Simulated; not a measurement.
Crystal: PIr2.

```
Ir P
1.0
     0.00000    2.76750    2.76750
     2.76750    0.00000    2.76750
     2.76750    2.76750    0.00000
Ir P
2 1
Direct
  0.75000 0.75000 0.75000
  0.25000 0.25000 0.25000
  0.00000 0.00000 0.00000
```

* Program: an electronic-structure code
* Task: relaxation of cell and atoms
* Functional: LDA
* Potentials or basis: built-in PAW
* Cutoff: 420 eV (not typed: the program's choice for these potentials)
* k mesh: 8 × 8 × 8
* Occupations: fermi-dirac, width 0.05 eV
* Spin: no spin polarisation

At the start: volume 14.13 Å³/atom.

How do energy, volume and symmetry change on relaxing?

It ends after 5 steps and the volume is 13.91 Å³/atom (-1.6 %); space group Fm-3m (No. 225, to 0.05 Å).

Step by step:
```
step  energy change (eV)  largest force (eV/Å)  volume (Å³)
   1              0.0000                0.0000        42.39
   2             -0.0090                0.0000        41.48
   3             -0.0104                0.0000        41.73
   4             -0.0104                0.0000        41.73
   5             -0.0102                0.0000        41.73
```

Final structure:
```cif
data_structure
_symmetry_space_group_name_H-M 'P 1'
_symmetry_Int_Tables_number 1
_cell_length_a 3.8932
_cell_length_b 3.8932
_cell_length_c 3.8932
_cell_angle_alpha 60.000
_cell_angle_beta 60.000
_cell_angle_gamma 60.000
_cell_volume 41.73
loop_
_atom_site_label
_atom_site_type_symbol
_atom_site_fract_x
_atom_site_fract_y
_atom_site_fract_z
_atom_site_occupancy
Ir1 Ir 0.75000 0.75000 0.75000 1
Ir2 Ir 0.25000 0.25000 0.25000 1
P1 P 0.00000 0.00000 0.00000 1
```

Caveat: the plane-wave basis is chosen anew once the cell has moved, so the energies of steps on either side of that aren't comparable; the PAW data sets come from PBE, with cores solved anew for the run's functional, which leaves a small shift of forces and pressure.

Timing: the LDA cell relaxation behind this (3 atoms in its input) took 1.4 s of wall time on 2 threads of AMD EPYC 9R45 (Zen 5), with a peak memory of 0.37 GiB. Launch command: `dft run input.yaml --threads 2 --pin off --max-ram 5632MiB --backend cpu --events-out ev --progress --plain --runs-dir out`. The host was shared, so the time is rough. The program was a development build.
